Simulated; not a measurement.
NaTiS2:

```xyz
4
Lattice="1.7345 1.0014 6.8600 -1.7345 1.0014 6.8600 0.0000 -2.0028 6.8600" Properties=species:S:1:pos:R:3 pbc="T T T"
Ti    0.0000    0.0000    0.0000
S     0.0000    0.0000   14.9411
S     0.0000    0.0000    5.6389
Na    0.0000    0.0000   10.2900
```

- Program: an electronic-structure code
- Task: single point
- Functional: PBE
- Potentials or basis: built-in PAW
- Cutoff: 420 eV (not typed: the program's choice for these potentials)
- k mesh: 9 × 9 × 9
- Occupations: fermi-dirac, width 0.05 eV
- Spin: no spin polarisation

On this cell: pressure 11.8 GPa; largest force 3.308 eV/Å; band gap on the k mesh none (metal or under the smearing width).

The same run follows on a disturbed copy (atoms moved at random, drawn with an rms of 0.05 Å):

```
Ti S Na
1.0
     1.73450    1.00141    6.86000
    -1.73450    1.00141    6.86000
     0.00000   -2.00283    6.86000
Ti S Na
1 2 1
Direct
  0.98694 0.00492 0.01047
  0.73717 0.71840 0.72665
  0.26303 0.28853 0.26702
  0.49821 0.50453 0.49344
```

Problem. What changes?

Solution. The energy (extrapolated to zero smearing) moves by -33.5 meV/atom; pressure 10.5 GPa; largest force 3.092 eV/Å; band gap on the k mesh none (metal or under the smearing width).

Forces in eV/Å, atoms in the order of the input:
```
Ti   0.248  0.373 -0.292
S   -0.507 -0.113  3.048
S    0.253 -0.256 -2.820
Na   0.007 -0.004  0.064
```

Stress tensor (GPa, compression positive):
```
10.70 -1.10 -1.87
-1.10 10.40  0.36
-1.87  0.36 10.47
```

Caveats: forces of over 1 eV/Å show positions far from the minimum, so gaps and moduli don't describe the material at rest (some runs).

Time and hardware: of two timed runs behind this (PBE single point; inputs of 4 atoms), the shorter took 4.7 s of wall time and the longer 21 s, on 2 threads of Arm Neoverse V1. Launch command: `dft run input.yaml --threads 2 --pin off --max-ram 5120MiB --backend cpu --events-out ev --progress --plain --runs-dir out`. The hosts were shared, and the program was a development build.
